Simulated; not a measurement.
**Swapping elements in the structure of MoS$_{2}$**

These are results of an electronic-structure code, DFT PBEsol, scalar-relativistic, plane waves, PAW, not measurements. Run with 420 eV cutoff, 12×12×2 k-mesh, Gaussian smearing of 0.02 eV, no spin polarisation.

Starting point, cell and atoms relaxed:

```
Mo S
1.0
     3.14139    0.00000    0.00000
    -1.57069    2.72052    0.00000
     0.00000    0.00000   12.58509
Mo S
2 4
Direct
  0.66667 0.33333 0.25000
  0.33333 0.66667 0.75000
  0.66667 0.33333 0.62612
  0.33333 0.66667 0.37388
  0.66667 0.33333 0.87388
  0.33333 0.66667 0.12612
```

Each substitution replaces an element on all its sites; cell and atoms are then relaxed within the symmetry of the start. The crystals needn't be the stable forms of their compositions. Mesh and smearing follow each crystal's size and gap, and all runs are without spin polarisation. Gaps are Kohn–Sham gaps over the whole zone.

Energies of formation count from the elements' standard states in the same functional (gases as molecules, bromine and mercury as crystals, carbon as graphite, phosphorus as black phosphorus), at zero temperature and without zero-point motion.

Spin-orbit coupling is left out, which matters for the bands and energies of heavy elements.

Rank these by volume per atom, smallest first.
A. P2Ru (Mo→Ru, S→P)
B. TaS2 (Mo→Ta)
C. WS2 (Mo→W)
D. Te2Mo (S→Te)
E. MoS2 (the start)

A (14.15 Å³), E (17.93 Å³), C (18.16 Å³), B (19.44 Å³), D (24.67 Å³).

Rank them by formation energy in this structure, most negative first.
A. WS2 (Mo→W)
B. MoS2 (the start)
C. P2Ru (Mo→Ru, S→P)
D. Te2Mo (S→Te)
E. TaS2 (Mo→Ta)

E (-1.118 eV/atom), B (-0.972 eV/atom), A (-0.910 eV/atom), D (-0.287 eV/atom), C (-0.195 eV/atom).

Time and hardware: 15 of the runs behind this needed 0.53 to 45 s of wall time each (median 10 s), on 1 to 8 threads of Intel Xeon 6975P-C (Granite Rapids) or Intel Xeon Platinum 8488C (Sapphire Rapids), where recorded. Launch command of the longest: `dft run input.yaml --threads 1 --pin off --max-ram 2560MiB --backend cpu --events-out ev --progress --plain --runs-dir out`. Some hosts were shared, and the program was a development build.
